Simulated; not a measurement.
## Fe: the effect of functional

Crystal: Fe.

```
CELL_PARAMETERS angstrom
-1.45256 1.45256 1.45256
1.45256 -1.45256 1.45256
1.45256 1.45256 -1.45256
ATOMIC_POSITIONS crystal
Fe 0.00000 0.00000 0.00000
```

The cell isn't the ideal one: volume scaled by 1.02.

Alike in all runs:

```yaml
Program: an electronic-structure code
Task: single point
Potentials_or_basis: all-electron LAPW, scalar-relativistic
Cutoff: 298 eV (chosen from the basis error)
Basis_error_allowed: 0.001 eV/atom
k_mesh: 13 × 13 × 13
Occupations: fermi-dirac, width 0.05 eV
Spin: collinear spin, ferromagnetic start
Starting_moments: "[3.0] μB"
```

One run gave: pressure -7.2 GPa; moment 2.66 μB. Which functional did it use?
A. PBEsol
B. LDA
C. r2SCAN

C.

```tsv
functional	pressure (GPa)	moment (μB)
LDA	-27.6	2.26
PBEsol	-19.8	2.32
r2SCAN	-7.2	2.66
```

Time and hardware: 3 timed runs behind this took 6.9 to 15 s of wall time each, on 2 threads of Arm Neoverse V1. The hosts were shared, so the times are rough. The program was a development build.
